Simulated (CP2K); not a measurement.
Runs of CP2K 2026.2 on ScF3. The structure is cubic, space group Pm-3m (No. 221). Conventional cell: a = 4.012 Å, b = 4.012 Å, c = 4.012 Å, α = 90.00°, β = 90.00°, γ = 90.00°. Sc (site symmetry m-3m) is surrounded by 6 F at 2.01 Å. Around F (site symmetry 4/mmm) lie 2 Sc at 2.01 Å. 

| task | level | potentials or basis | cell | smearing | EPS_DEFAULT | k points reduced by the point group | NGRIDS | CUTOFF of the grids | cutoff radius of the dispersion sum (A) | gap on the mesh (eV) | pressure (GPa) | relaxed volume (Å³/atom) |
| --- | --- | --- | --- | --- | --- | --- | --- | --- | --- | --- | --- | --- |
| single point | r2SCAN+D4 | POTENTIAL_UZH Sc GTH-SCAN-q11, F GTH-SCAN-q7; TZVP-MOLOPT-SCAN-GTH basis | as given | fermi-dirac 0.05 eV | 1.0E-9 | yes | 5 | 1100 Ry | 20 | 6.93 | 0.8 | - |
| relaxation of cell and atoms | BLYP | GTH_POTENTIALS Sc GTH-BLYP-q11, F GTH-BLYP-q7; TZVP-MOLOPT-PBE-GTH basis | relaxed | fermi-dirac 0.05 eV | 1.0E-10 | - | 4 | 750 Ry | - | 6.06 | 0.0 | 17.05 |
| single point | PBE | POTENTIAL_UZH Sc GTH-PBE-q11, F GTH-PBE-q7; TZVP-MOLOPT-PBE-GTH basis | as given | gaussian 0.012 eV | 1.0E-10 | yes | 4 | 750 Ry | - | (a) | 3.7 | - |
| relaxation of cell and atoms | PBEsol+D3(BJ) | POTENTIAL_UZH Sc GTH-PBE-q11, F GTH-PBE-q7; TZVP-MOLOPT-PBE-GTH basis | relaxed | fermi-dirac 0.05 eV | 1.0E-10 | - | 5 | 750 Ry | 20 | 6.21 | 0.0 | (b) |
| single point | r2SCAN+D3(BJ)+ATM | POTENTIAL_UZH Sc GTH-SCAN-q11, F GTH-SCAN-q7; TZVP-MOLOPT-SCAN-GTH basis | as given | fermi-dirac 0.05 eV | 1.0E-9 | yes | 5 | 1100 Ry | 20 | 6.93 | 0.8 | - |

Alike in all rows: no spin polarisation; k mesh 7 × 7 × 7.

Estimate the missing entries.

(a) 6.23; (b) 16.15.

Caveats: an odd mesh through Γ misses points on the zone boundary, where band edges often lie; the basis of atomic orbitals isn't converged, which shifts pressures, moduli and gaps; the potentials were made for another functional, which shifts forces and pressure (some runs).

Cost: 5 timed runs behind this (inputs of 4 atoms) needed 40 s to 8.2 min of wall time each (median 95 s), on one thread of Arm Neoverse V1 or Intel Xeon 6975P-C (Granite Rapids). For example: PBE single point, 40 s; r2SCAN+D4 single point, 78 s; PBEsol+D3(BJ) cell relaxation, 2.6 min; BLYP cell relaxation, 8.2 min. Launch command of the longest: `OMP_NUM_THREADS=1 cp2k.psmp -i scf3_vcrelax.inp -o scf3_vcrelax.out`. Each time covers all that its run computed. The hosts were shared, so the times are rough.
